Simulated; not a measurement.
Input and command of a plane-wave DFT calculation:

```yaml
crystal:
  lattice:
    - [1.381235418, -3.6059731327, 0.0]
    - [1.381235418, 3.6059731327, 0.0]
    - [0.0, 0.0, 2.7775613564]
  atoms:
    - { symbol: Fe, position: [0.85423014, 0.14576986, 0.75], spin: 4.0 }
    - { symbol: Fe, position: [0.14576986, 0.85423014, 0.25], spin: -4.0 }
    - { symbol: B, position: [0.56660974, 0.43339026, 0.75] }
    - { symbol: B, position: [0.43339026, 0.56660974, 0.25] }
basis:
  ecutwfc: 420
kpoints:
  mp_grid: { grid: [16, 16, 14] }
hamiltonian:
  xc: pbe
scf:
  occupations: { method: gaussian, width: 0.1 }
  lower_state_search: "off"
output:
  forces: true
  stress: true
  eigenvalues: true
  populations: true
magnetization:
  spin_polarized: true
```

```bash
dft run input.yaml --threads 1 --pin off --max-ram 2560MiB --backend cpu --events-out ev --progress --plain --runs-dir out
```

Processor: Arm Neoverse V1, 1 thread, on a host shared with other jobs.

Estimate time, memory and problem size.

About 2.8 min on 1 thread of Arm Neoverse V1, on a shared host, peak memory 1 GiB. It solves 28 bands at 584 k points (the mesh reduced by the symmetry that the task leaves, which can be less than the crystal's) with about 545 plane waves, in 13 SCF iterations.
